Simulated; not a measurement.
A plane-wave DFT run (scalar-relativistic PAW potentials unless the input names others): input and command.

```yaml
crystal:
  lattice:
    - [0.0, 0.0, -4.411080013]
    - [-4.0958722153, -2.3647529261, 0.0]
    - [0.0018939127, 4.7262254991, 0.0]
  atoms:
    - { symbol: Rh, position: [0.25, 0.3357147164, 0.3359155657] }
    - { symbol: Rh, position: [0.25, 0.6664658174, 0.9974177677] }
    - { symbol: Ir, position: [0.25, 0.9976812931, 0.6666666667] }
    - { symbol: Ir, position: [0.75, 0.6689853735, 0.6666666667] }
    - { symbol: Rh, position: [0.75, 1.0002008493, 0.3359155657] }
    - { symbol: Rh, position: [0.75, 0.3309519502, 0.9974177677] }
basis:
  ecutwfc: 420
kpoints:
  mp_grid: { grid: [8, 9, 9] }
hamiltonian:
  xc: pbe
scf:
  max_iter: 75
output:
  forces: true
  eigenvalues: true
  stress: true
```

```bash
dft run input.yaml --threads 1 --pin off --max-ram 2560MiB --backend cpu --events-out ev --progress --plain --runs-dir out
```

Question: Will this input run?

Answer: The program refuses it, because of no occupation method (scf.occupations: {"method": "gaussian", "width": 0.1} → not typed). With the sound run's settings it is accepted.

Abridged log:
```
Error: YAML parse error: `scf.occupations.method` is required: fixed only where the cell keeps a band gap throughout the run, explicit beside scf.occupations.values (under evaluate: without them), else a smearing such as fermi_dirac (scf.occupations.width is optional; its entry in the input reference gives the default)
```